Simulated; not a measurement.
Runs of the program on SnS. It takes space group F-43m (No. 216, cubic). The conventional cell has a = 6.530 Å, b = 6.530 Å, c = 6.530 Å, α = 90.00°, β = 90.00°, γ = 90.00°. Sn (site symmetry -43m) has 4 S at 2.83 Å as nearest neighbours. S (site symmetry -43m) is surrounded by 4 Sn at 2.83 Å. Measurements of this composition are mostly on another form, of space group No. 62.

```tsv
level	potentials or basis	k mesh	cutoff (eV)	smearing	basis error allowed	gap on the mesh (eV)	pressure (GPa)
PBEsol	all-electron LAPW, scalar-relativistic	7 × 7 × 7	191	gaussian 0.05 eV	0.001 eV/atom	0.32	-1.8
PBE	all-electron LAPW, scalar-relativistic	7 × 7 × 7	191	gaussian 0.1 eV	0.001 eV/atom	(a)	-0.1
B3LYP+D3(BJ)	all-electron PAW datasets made for the crystal	4 × 4 × 4	270	gaussian 0.05 eV	-	(b)	0.1
RPBE	all-electron LAPW, scalar-relativistic	7 × 7 × 7	191	gaussian 0.05 eV	0.001 eV/atom	0.51	(c)
```

Alike in all rows: task single point; no spin polarisation; cell as given.

Task: Estimate the missing entries.

Result: (a) 0.40; (b) 1.05; (c) 1.3.

Caveats: spin-orbit coupling is left out, which moves the levels of the heavy elements; an odd mesh through Γ misses points on the zone boundary, where band edges often lie (some runs).

A k mesh can miss the band edges, and the runs leave out spin-orbit coupling on Sn.

The runs don't all hold the same shells in valence.

Wall-clock times with 2 atoms in the input: PBE single point, 10 s; PBEsol single point, 10 s; RPBE single point, 13 s; B3LYP+D3(BJ) single point, 37 s. They ran on one thread of Intel Xeon at 2.7 GHz. Launch command: `dft run input.yaml --threads 1 --pin off --max-ram 3072MiB --backend cpu --events-out ev --progress --plain --runs-dir out`. This isn't a like-for-like benchmark. The hosts were shared, and the program was a development build.
